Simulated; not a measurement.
# Hf on a Gd site in Gd2In

Level of theory: PBE, collinear spin, scalar-relativistic; plane waves to 420 eV (PAW set soft_2), k-mesh 3×3×3.

The relaxed host crystal (no gap at this level of theory):

```cif
data_structure
_symmetry_space_group_name_H-M 'P 1'
_symmetry_Int_Tables_number 1
_cell_length_a 5.4535
_cell_length_b 5.4535
_cell_length_c 6.8030
_cell_angle_alpha 90.000
_cell_angle_beta 90.000
_cell_angle_gamma 120.000
_cell_volume 175.22
loop_
_atom_site_label
_atom_site_type_symbol
_atom_site_fract_x
_atom_site_fract_y
_atom_site_fract_z
_atom_site_occupancy
Gd1 Gd 0.33333 0.66667 0.75000 1
Gd2 Gd 0.66667 0.33333 0.25000 1
Gd3 Gd 0.00000 0.00000 0.00000 1
Gd4 Gd 0.00000 0.00000 0.50000 1
In1 In 0.33333 0.66667 0.25000 1
In2 In 0.66667 0.33333 0.75000 1
```

Supercell of 18 atoms, rows of the matrix [[1,1,-1],[0,-1,-1],[-1,0,-1]] times the cell vectors; Hf on a Gd site at (0.333, 0.667, 0.750) in fractions of the cell above. Atoms are relaxed at the host's cell, from a start shaken by 0.05 Å near the defect.

Distances from the Hf atom (Å), by shell of the perfect crystal:

| shell | perfect crystal | relaxed, charge 0 |
| --- | --- | --- |
| 3 In | 3.15 | 3.05 |
| 2 In | 3.40 | 3.32 (3.30 to 3.34) |
| 6 Gd | 3.58 | 3.47 |

```tsv
charge	moment of the cell (μB)	moment on Hf (μB)	gap of the cell on the mesh (eV)
0	83.61	0.30	0.00
```

Formation energy of the neutral defect: 0.82 eV, taking atoms from and to the elements' standard states (no corrections for gases), so it belongs to those chemical potentials alone.

Relaxed cell at charge 0:

```
Gd2In Hf_Gd charge 0
1.0
     2.7268    4.7229   -6.8030
     2.7268   -4.7229   -6.8030
    -5.4535    0.0000   -6.8030
Hf Gd In
1 11 6
Direct
  0.7486 0.0834 0.4148
  0.4179 0.7529 0.0841
  0.0815 0.4163 0.7477
  0.9170 0.5845 0.2472
  0.5811 0.2517 0.9158
  0.2497 0.9158 0.5831
  0.6686 0.6793 0.6604
  0.3445 0.3290 0.3347
  0.9941 0.0034 0.0107
  0.8300 0.8412 0.8180
  0.5065 0.4866 0.4961
  0.1518 0.1648 0.1726
  0.9123 0.2470 0.5784
  0.5868 0.9215 0.2528
  0.2495 0.5843 0.9157
  0.7490 0.4067 0.0926
  0.4266 0.0839 0.7379
  0.0718 0.7613 0.4153
```

Caveats: Gd without a U keeps its half-filled shell, but its 4f levels lie too near the Fermi level; open f or d shells may hold a state above the lowest; small supercell, so energies and levels can be off by tenths of an eV; one random start near the defect, so other minima are possible.

Wall-clock times, where recorded: PBE single point (18 atoms), 37 s; PBE cell relaxation (6 atoms), 55 s; PBE relaxation (18 atoms), 9.2 min. They ran on 8 threads of Arm Neoverse V2. Launch command: `dft run input.yaml --threads 8 --pin off --max-ram 14336MiB --backend cpu --events-out ev --progress --plain --runs-dir out`. Each time covers all that its run computed. The machines were shared, so the times are rough. The program was a development build.
